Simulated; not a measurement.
# NaTiO2 (R-3m): band structure with PBE

Aim: the band structure of NaTiO2 with PBE.

All numbers are computed with an electronic-structure code; they aren't measurements. Logs are shortened: lines on timing, memory, paths and dates and some standing lists are left out, and cuts for length are marked.

### Step 1. The crystal as given

It takes space group R-3m (No. 166, trigonal). Conventional cell: a = 3.013 Å, b = 3.013 Å, c = 16.197 Å, α = 90.00°, β = 90.00°, γ = 120.00°. Ti (site symmetry -3m) is surrounded by 6 O at 2.07 Å. Na (site symmetry -3m) has 6 O at 2.35 Å as nearest neighbours. O (site symmetry 3m) is surrounded by 3 Ti at 2.07 Å and 3 Na at 2.35 Å.

The cell comes from a database or a generator and needn't be the stable form of this composition.

### Step 2. Band structure, PBE

The input, input.yaml:

```yaml
crystal:
  lattice:
    - [1.50659145, 0.8698309792, 5.3990454898]
    - [-1.50659145, 0.8698309792, 5.3990454898]
    - [0.0, -1.7396619584, 5.3990454898]
  atoms:
    - { symbol: Ti, position: [0.5, 0.5, 0.5] }
    - { symbol: Na, position: [0.0, 0.0, 0.0] }
    - { symbol: O, position: [0.23619639, 0.23619639, 0.23619639] }
    - { symbol: O, position: [0.76380361, 0.76380361, 0.76380361] }
hamiltonian:
  xc: pbe
  pseudopotentials: { kind: paw }
kpoints:
  mp_grid: { grid: [7, 7, 7] }
  band_path:
    path:
      - [[0.0, 0.0, 0.0], [0.5, 0.0, 0.0], [0.5, 0.1839705871, -0.1839705871]]
      - [[0.8160294129, 0.5, 0.1839705871], [0.5, 0.5, 0.5], [0.0, 0.0, 0.0], [0.3419852936, 0.0, -0.3419852936]]
      - [[0.6580147064, 0.3419852936, 0.0], [0.5, 0.5, 0.0], [0.6580147064, 0.6580147064, 0.1839705871], [0.5, 0.5, 0.5]]
      - [[0.5, 0.0, 0.0], [0.8160294129, 0.3419852936, 0.3419852936]]
    npoints: 14
scf:
  occupations: { method: fermi_dirac, width: 0.05 }
  n_extra_bands: 10
output:
  forces: true
  stress: true
  eigenvalues: true
  fatbands: false
```

Potentials or basis: built-in PAW.

On the command line:

```
$ dft run input.yaml --threads 2 --pin off --max-ram 5632MiB --backend cpu --events-out ev --progress --plain --runs-dir out
```

Output:

```text
Warning: RAYON_NUM_THREADS=2 ignored (pool sized by the plan → 2); use --threads N
basis.fft_grid_basis auto: the FFT boxes are laid along the combinations [[1, 0, -1], [0, 1, -1], [0, 0, 1]] of the cell's own vectors, 3.013, 3.013 and 5.672 Å long. The dense box has 24×24×40 points. Along the cell's own vectors, as sized, it would have 40×40×40, 2.78 times as many. Of the 12 symmetry operations that the crystal satisfies within crystal.symmetry.tolerance (time reversal apart; of a slab, those that keep its plane) the dense box along the cell's own vectors carries 12, and the one as laid loses 8 of those. basis.fft_grid_basis: typed keeps the cell's own vectors: state it where this run's energies or levels are differenced outside the engine with another run's, or held beside a run that keeps those vectors.
scf.n_extra_bands = 10 over 17 filled bands (N_el = 33.0): the run solves 27 bands
Engine: dft, aarch64-unknown-linux-gnu
Pseudopotentials: kind: paw
Pseudopotential: Ti, paw, valence charge 12, recommended cutoff 420 eV (normal), Ti.paw
Pseudopotential: Na, paw, valence charge 9, recommended cutoff 420 eV (normal), Na.paw
Pseudopotential: O, paw, valence charge 6, recommended cutoff 420 eV (normal), O.paw
Functional definition: PBE
  parameter kappa = 0.804
  parameter beta = 0.06672455060314922
  exchange = pbe_x(kappa = kappa, mu = beta*pi^2/3)
  correlation = pbe_c(beta = beta)
Crystal: 4 atoms, lattice volume = 42.452 Å³
Basis set: ecut = 420 eV, 799 PW (Γ), FFT grids on a1−a3, a2−a3, a3, exchange–correlation on 48×48×80 points (8 copies of the dense FFT grid, shifted against one another)
Bands: 27, of which v1, the nominal top of the filled ones, is band 17 counted from 1 (16 counted from 0)
Symmetry: 12 space group operations
Space group: R-3m (ITA 166), of the structure as read, at distance tolerance 3.5e-5 Å
k-points: 44 of 343
Non-local potential: Ti, projectors of the file, l = 0: 3, l = 1: 2, l = 2: 3, l = 3: 1
Non-local potential: Na, projectors of the file, l = 0: 3, l = 1: 2, l = 2: 1
Non-local potential: O, projectors of the file, l = 0: 2, l = 1: 2, l = 2: 1
PAW form: soft (Blöchl's): semilocal exchange-correlation on the pseudo side does not see the compensation charge
PAW one-centre angular grid: Ti, 590 points (default); XC on 64 Gauss nodes
PAW one-centre angular grid: Na, 110 points (default); XC on 64 Gauss nodes
PAW one-centre angular grid: O, 110 points (default); XC on 64 Gauss nodes
Initial density: superposition of atomic densities (neutral atoms: chi_scale 0, normalization atom), corrected by the library's trained network
Initial wavefunctions: pseudopotential atomic-orbital guess
Functional: x = pbe(κ = 0.804, μ = 0.2195149727645171), c = pbe(β = 0.06672455060314922)
SCF iter   1: F=—  HF=-5125.752049 eV  |F-HF|=—  |Δ(HF+E_count)|=         —  Δρ=3.46e-3  dr2=4.27e-3  ethr=1.77e-3  ⟨swp⟩=5.6  Hψ=5406  notcnv=0  defer=50
preconditioner: auto → LDOS  [metal: Δε(μ)=0.070 eV  Ē_g=19.311 eV  σ=0.050 eV  W_gap=0.33  n_scr=16 (ndim 8)  ℏωp=27.3 eV  f_vac=0.034  D(μ)=2.67/eV (n_scr^D=28)  β→1.0]
SCF iter   2: F=—  HF=-5125.751372 eV  |F-HF|=—  |Δ(HF+E_count)|=   6.77e-4  Δρ=2.32e-3  dr2=1.76e-3  ethr=1.29e-5  ⟨swp⟩=2.0  Hψ=2159  notcnv=0  defer=135
SCF iter   3: F=—  HF=-5125.750896 eV  |F-HF|=—  |Δ(HF+E_count)|=   4.76e-4  Δρ=3.40e-4  dr2=6.44e-5  ethr=5.34e-6  ⟨swp⟩=2.0  Hψ=1339  notcnv=0  defer=135
SCF iter   4: F=—  HF=-5125.750882 eV  |F-HF|=—  |Δ(HF+E_count)|=   1.39e-5  Δρ=1.53e-4  dr2=1.08e-5  ethr=1.95e-7  ⟨swp⟩=2.0  Hψ=1510  notcnv=0  defer=135
SCF iter   5: F=—  HF=-5125.750882 eV  |F-HF|=—  |Δ(HF+E_count)|=   3.22e-7  Δρ=6.04e-5  dr2=1.42e-6  ethr=3.27e-8  ⟨swp⟩=2.4  Hψ=1494  notcnv=0  defer=135
SCF iter   6: F=-5125.750882 eV  HF=-5125.750882 eV  |F-HF|=4.22e-9  |Δ(HF+E_count)|=   3.86e-7  Δρ=1.07e-5  dr2=2.19e-8  ethr=3.03e-10  ⟨swp⟩=6.8  Hψ=5341  notcnv=0
SCF 1 converged in 6 iterations: F = -5125.750882 eV  dr2 = 2.19e-8
NSCF: frozen V_eff on 130 k-points
SCF converged after 6 iterations
Free energy (F): -5125.750882 eV
Harris-Foulkes:  -5125.750882 eV  (|F-HF|=4.22e-9)
Internal energy: -5125.728734 eV  (E = F + TS)
E sigma→0 (E₀):  -5125.739808 eV
Entropy (-TS):   -0.022148 eV (-5.537 meV/atom)
Fermi energy:    11.811616 eV
--- Per-component energies (eV) ---
  E_band       = -333.662012
  E_kinetic    = 747.209662
  E_local      = -2509.627163  (includes V_loc(G=0)·N_el)
  E_nonlocal   = 217.749950
  E_hartree    = 927.563699
  E_xc         = -286.777103
  E_vxc        = -364.085503  (∫ρ·V_xc dr)
  E_paw        = -1625.841916  (= ΣΔE_a)
  E_vpaw       = -280.046968  (= ΣTr[D̂ρ^β])
  E_aug_tail   = 0.005070  (compensation charges beyond the density's cutoff)
  E_ewald      = -2596.010933
  E_smearing   = -0.022148  (= −TS)
  E_closure    = -0.000000  (closes the sum)
  Σ components = -5125.750882   (vs F -5125.750882, Δ=0.00e0)
--- Forces (eV/Å), atoms counted from 1 ---
  atom   1  Ti     0.00000000     0.00000000    -0.00000000
  atom   2  Na    -0.00000000     0.00000000    -0.00000000
  atom   3  O      0.00000000    -0.00000000     0.18763782
  atom   4  O     -0.00000000     0.00000000    -0.18763782
  max |Σ_I F_I| component: 2.78e-17 eV/Å
--- Stress (GPa, compression-positive) ---
       -0.078112       0.000000       0.000000
        0.000000      -0.078112      -0.000000
        0.000000      -0.000000       5.851389
  P = ⅓ Tr σ = 1.8984 GPa (18.984 kbar)
--- Band table (eV; the first three rows and the last of 44) ---
  k-point 0: bands = ["-46.5317", "-40.7940", "-22.7886", "-22.6338", "-22.6338", "-12.7819", "-12.6382", "-12.6382", "-8.7221", "-7.4330", "4.1363", "5.9173", "5.9173", "7.6137", "8.0597", "8.0597", "11.9900", "11.9900", "12.6194", "13.8554", "14.8199", "14.8199", "17.8128", "19.8233", "25.8945", "27.6474", "27.6474"]
  k-point 1: bands = ["-46.5200", "-40.7896", "-22.7655", "-22.7298", "-22.6527", "-12.7641", "-12.6913", "-12.6477", "-8.5045", "-7.5017", "4.4611", "5.5867", "6.0197", "7.1453", "7.7855", "7.7878", "11.9335", "12.3054", "12.7059", "14.2432", "14.8368", "14.9618", "18.7245", "20.0714", "24.7063", "25.8950", "27.8115"]
  k-point 2: bands = ["-46.4936", "-40.7800", "-22.9428", "-22.7098", "-22.6949", "-12.8067", "-12.7207", "-12.6690", "-8.0554", "-7.6065", "4.9438", "5.4846", "5.6919", "6.1710", "7.3832", "7.5631", "11.6582", "12.8483", "13.0276", "14.2325", "14.9515", "16.6830", "19.4177", "20.8771", "23.1536", "24.3147", "27.3568"]
  k-point 43: bands = ["-46.5200", "-40.7897", "-22.7649", "-22.7299", "-22.6527", "-12.7813", "-12.6898", "-12.6477", "-8.3226", "-7.6851", "5.0810", "5.2628", "6.0522", "7.1686", "7.2142", "7.7332", "11.8834", "12.3088", "12.7639", "14.0937", "14.8720", "16.5535", "17.1880", "20.3518", "24.1444", "26.5809", "27.2698"]
```

Run time: 2.5 s. Hardware: 2 threads of Arm Neoverse V2, shared host; peak memory 0.34 GiB.

Results:

* Free energy: -5125.7509 eV
* Pressure: 1.9 GPa
* Largest force: 0.188 eV/Å
* Band gap on the k mesh: none (metal or under the smearing width)

Forces in eV/Å, atoms in the order of the input:
```
Ti   0.000  0.000  0.000
Na   0.000  0.000  0.000
O    0.000  0.000  0.188
O    0.000  0.000 -0.188
```

Levels at the corners of the path, in eV from the Fermi level:
```tsv
point	band 12	band 13	band 14	band 15	band 16	band 17	band 18	band 19	band 20	band 21
Γ	-5.89	-5.89	-4.20	-3.75	-3.75	0.18	0.18	0.81	2.04	3.01
L	-6.29	-5.85	-5.67	-4.95	-4.54	-0.45	1.42	1.49	3.11	3.33
B1	-6.64	-6.18	-5.50	-5.32	-4.96	0.55	0.91	1.11	3.15	3.17
B	-6.64	-6.18	-5.50	-5.32	-4.96	0.55	0.91	1.11	3.15	3.17
Z	-5.86	-5.86	-5.43	-3.82	-3.82	0.19	0.19	0.86	3.05	3.05
Γ	-5.89	-5.89	-4.20	-3.75	-3.75	0.18	0.18	0.81	2.04	3.01
X	-6.56	-6.25	-5.44	-5.35	-5.00	0.57	0.99	1.03	3.15	3.17
Q	-6.56	-6.25	-5.44	-5.35	-5.00	0.57	0.99	1.03	3.15	3.17
F	-6.35	-5.67	-5.55	-4.70	-4.55	-0.71	1.42	1.51	3.30	3.35
P1	-6.38	-5.67	-5.58	-4.74	-4.55	-0.65	1.42	1.49	3.19	3.34
Z	-5.86	-5.86	-5.43	-3.82	-3.82	0.19	0.19	0.86	3.05	3.05
L	-6.29	-5.85	-5.67	-4.95	-4.54	-0.45	1.42	1.49	3.11	3.33
P	-6.38	-5.67	-5.58	-4.74	-4.55	-0.65	1.42	1.49	3.19	3.34
```

Caveat: the pressure holds a Pulay correction of +0.6 GPa for the finite cutoff; an odd number of electrons without spin polarisation forces a metal; a magnetic or distorted state may lie lower; semilocal functionals often make such compounds metallic where correlation or magnetic order opens a gap, which also shifts bond lengths.
